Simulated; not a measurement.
# ZrSiS: relaxation of cell and atoms with PBE+D4

ZrSiS:

```
CELL_PARAMETERS angstrom
3.54400 0.00000 0.00000
0.00000 3.54400 0.00000
0.00000 0.00000 8.05500
ATOMIC_POSITIONS crystal
Zr 0.50000 0.00000 0.72750
Zr 0.00000 0.50000 0.27250
S 0.50000 0.00000 0.37800
S 0.00000 0.50000 0.62200
Si 0.50000 0.50000 0.00000
Si 0.00000 0.00000 0.00000
```

* Program: an electronic-structure code
* Task: relaxation of cell and atoms
* Functional: PBE
* Dispersion: D4
* Potentials or basis: built-in PAW
* Cutoff: 420 eV (not typed: the program's choice for these potentials)
* k mesh: 8 × 8 × 4
* Occupations: fermi-dirac, width 0.05 eV
* Spin: no spin polarisation

```json
{"Relaxed volume": "16.72 Å³/atom", "Relaxed cell": "a = 3.526 Å, b = 3.526 Å, c = 8.069 Å, α = 90.00°, β = 90.00°, γ = 90.00°", "Space group after relaxing (to 0.05 Å)": "P4/nmm (No. 129)", "Energy gained by relaxing": "2.0 meV/atom", "Ionic steps": "4", "Pressure after relaxing": "0.0 GPa", "Largest force after relaxing": "0.007 eV/Å", "Band gap on the k mesh": "none (metal or under the smearing width)"}
```

Forces in eV/Å, atoms in the order of the input:
```
Zr   0.000  0.000 -0.002
Zr   0.000  0.000  0.002
S    0.000  0.000 -0.007
S    0.000  0.000  0.007
Si   0.000  0.000  0.000
Si   0.000  0.000  0.000
```

The path:
| step | energy change (eV) | largest force (eV/Å) | volume (Å³) |
| --- | --- | --- | --- |
| 1 | 0.0000 | 0.3205 | 101.17 |
| 2 | -0.0118 | 0.0388 | 100.22 |
| 3 | -0.0119 | 0.0070 | 100.29 |
| 4 | -0.0118 | 0.0070 | 100.29 |

Final structure:
```
Zr S Si
1.0
     3.52558    0.00000    0.00000
     0.00000    3.52558    0.00000
     0.00000    0.00000    8.06896
Zr S Si
2 2 2
Direct
  0.50000 0.00000 0.73033
  0.00000 0.50000 0.26967
  0.50000 0.00000 0.37867
  0.00000 0.50000 0.62133
  0.50000 0.50000 0.00000
  0.00000 0.00000 0.00000
```

Levels at points of the mesh, in eV from the Fermi level:
```csv
k point,band 18,band 19,band 20,band 21,band 22,band 23,band 24,band 25,band 26,band 27
"(0.00, 0.00, 0.00)",-2.62,-2.35,-2.23,-2.23,-1.33,0.15,0.77,1.23,1.23,1.25
"(0.00, 0.00, -0.50)",-2.77,-2.77,-2.61,-2.15,-2.15,1.14,1.21,1.32,1.41,1.44
"(0.00, -0.50, 0.00)",-3.81,-2.01,-2.01,-0.70,-0.70,0.64,0.64,2.19,2.19,2.68
"(0.00, -0.50, -0.50)",-4.20,-2.10,-2.10,-0.47,-0.47,0.69,0.69,1.76,1.76,2.63
"(-0.50, -0.50, 0.00)",-4.50,-3.94,-3.94,-2.29,-2.29,2.83,2.83,2.95,2.95,3.31
"(-0.50, -0.50, -0.50)",-3.93,-3.79,-3.79,-2.27,-2.27,1.13,1.13,2.98,2.98,3.31
```

Run time: 14 s on 2 threads of Intel(R) Xeon(R) 6975P-C (Granite Rapids) (shared host), peak memory 0.52 GiB.

Caveat: the plane-wave basis is chosen anew once the cell has moved, so the energies of steps on either side of that aren't comparable; pairwise dispersion overbinds metals, which lowers pressure and volume.
